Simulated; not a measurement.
Geometry optimisation: input, command and trajectory.

```yaml
crystal:
  lattice:
    - [4.0021455302, 0.0, 0.0]
    - [-2.0010727651, 3.4659596988, 0.0]
    - [0.0, 0.0, 6.87854798]
  atoms:
    - { symbol: Li, position: [0.0, 0.0, 0.5] }
    - { symbol: Ti, position: [0.0, 0.0, 0.0], spin: 0.84 }
    - { symbol: Te, position: [0.33333333, 0.66666667, 0.23863635] }
    - { symbol: Te, position: [0.66666667, 0.33333333, 0.76136365] }
basis:
  ecutwfc: 420
kpoints:
  mp_grid: { grid: [12, 12, 6] }
hamiltonian:
  xc: pbe
scf:
  occupations: { method: gaussian, width: 0.1 }
output:
  forces: true
  stress: true
  eigenvalues: true
  populations: true
  write_density: true
  write_potential: true
  elf: true
  volumetric_format: npy
magnetization:
  spin_polarized: true
relax:
  adjacent_minimum: "off"
  f_tol: 0.005
  max_steps: 80
  cell: { stress_tol: 0.05 }
```

```bash
dft run input.yaml --threads 1 --pin off --max-ram 2560MiB --backend cpu --events-out ev --progress --plain --runs-dir out
```

Theory: DFT PBE, scalar-relativistic, plane waves, PAW.

Of 5 frames 4 are shown, positions in Å and forces in eV/Å; the SCF threshold varies from step to step. Steps run on the plane waves of an earlier cell, with a Pulay correction in the pressure. The basis is chosen afresh for the last frame, the zero of the energies, and at times for earlier ones too; energy and pressure step there, also at an unchanged geometry.

```xyz
4
Lattice="4.0021 0.0000 0.0000 -2.0011 3.4660 0.0000 0.0000 0.0000 6.8785" Properties=species:S:1:pos:R:3:forces:R:3 pbc="T T T" step=1 free_energy_over_end_meV_per_atom=0.49 pressure_GPa=-0.25
Li    0.0000    0.0000    3.4393    0.0000    0.0000    0.0000
Ti    0.0000    0.0000    0.0000    0.0000    0.0000    0.0000
Te    0.0000    2.3106    1.6415    0.0000    0.0000    0.0290
Te    2.0011    1.1553    5.2371    0.0000    0.0000   -0.0290
4
Lattice="3.9703 0.0000 0.0000 -1.9851 3.4383 0.0000 0.0000 0.0000 6.8966" Properties=species:S:1:pos:R:3:forces:R:3 pbc="T T T" step=2 free_energy_over_end_meV_per_atom=0.27 pressure_GPa=-0.06
Li    0.0000    0.0000    3.4483    0.0000    0.0000    0.0000
Ti    0.0000    0.0000    0.0000    0.0000    0.0000    0.0000
Te    0.0000    2.2922    1.6663    0.0000    0.0000   -0.0919
Te    1.9851    1.1461    5.2302    0.0000    0.0000    0.0919
4
Lattice="3.9699 0.0000 0.0000 -1.9849 3.4380 0.0000 0.0000 0.0000 6.8991" Properties=species:S:1:pos:R:3:forces:R:3 pbc="T T T" step=3 free_energy_over_end_meV_per_atom=0.04 pressure_GPa=0.23
Li    0.0000    0.0000    3.4496    0.0000    0.0000    0.0000
Ti    0.0000    0.0000    0.0000    0.0000    0.0000    0.0000
Te    0.0000    2.2920    1.6513    0.0000    0.0000    0.0354
Te    1.9849    1.1460    5.2478    0.0000    0.0000   -0.0354
4
Lattice="3.9738 0.0000 0.0000 -1.9869 3.4414 0.0000 0.0000 0.0000 6.9088" Properties=species:S:1:pos:R:3:forces:R:3 pbc="T T T" step=5 free_energy_over_end_meV_per_atom=0.00 pressure_GPa=0.02
Li    0.0000    0.0000    3.4544    0.0000    0.0000    0.0000
Ti    0.0000    0.0000    0.0000    0.0000    0.0000    0.0000
Te    0.0000    2.2943    1.6554    0.0000    0.0000   -0.0001
Te    1.9869    1.1471    5.2534    0.0000    0.0000    0.0001
```

Spin-orbit coupling is left out, which matters for the bands of heavy elements.

Timing: the PBE cell relaxation behind this (4 atoms in its input) took 3 min on one thread (processor not recorded). The program was a development build.
